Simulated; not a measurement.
**HfZrC2: what symmetry allows forces and stress to be**

```
CELL_PARAMETERS angstrom
3.28117 0.00000 -0.00304
0.00000 3.29397 0.00000
-0.00429 0.00000 4.71144
ATOMIC_POSITIONS crystal
Zr 0.47432 0.50000 0.49513
Hf 0.01435 0.00000 0.00470
C 0.99550 0.00000 0.49533
C 0.51582 0.50000 0.00484
```

Level of theory: DFT PBEsol, scalar-relativistic, plane waves, PAW.

Settings: cutoff 420 eV, Γ-centred mesh 12×12×8 on the computed 4-atom cell, Gaussian smearing of 0.10 eV; no spin polarisation.

This distorted cell has space group Pm, with 2 operations.

Problem. Without a calculation: in which directions can each atom feel a force?

Solution. A force must be left unchanged by every operation that keeps its atom in place, so it lies in the space that those operations leave fixed. Atoms that the group maps onto each other feel forces of one size.
```
atom site symmetry operations at the site equivalent to atom allowed force (Cartesian)
 Zr1              m                       2                   1  in the plane normal to (0.00, 1.00, 0.00)
 Hf2              m                       2                   2  in the plane normal to (0.00, 1.00, 0.00)
  C3              m                       2                   3  in the plane normal to (0.00, 1.00, 0.00)
  C4              m                       2                   4  in the plane normal to (0.00, 1.00, 0.00)
```

That leaves 8 independent force components of 12, tied by 2 conditions that the forces sum to zero, so 6 remain. A relaxation in this cell that keeps the symmetry moves the atoms in these directions alone.

Problem. And the stress tensor?

Solution. It must be invariant under the point group, which leaves 4 independent components: yz, xy vanish.

Problem. Do the computed values obey this?

Solution. Yes. Forces (eV/Å):
```
Zr1  1.187  0.000  0.507
Hf2 -0.608  0.000 -0.463
C3  -0.044  0.000  0.226
C4  -0.535  0.000 -0.270
```

Stress (GPa, compression positive, xx yy zz yz xz xy): -2.69 -2.94 -6.50 0.00 0.79 0.00. The program imposes the same operations on density, forces and stress, so this confirms the analysis and is no independent test of the calculation.

Spin–orbit coupling is left out, which can shift energies with elements as heavy as these.

The PBEsol single point behind this (4 atoms in its input) took 53 s (wall time) on one thread (processor not recorded). The command was `dft run input.yaml --threads 1 --pin off --max-ram 1331MiB --backend cpu --events-out ev --progress --plain --runs-dir out`. The program was a development build.
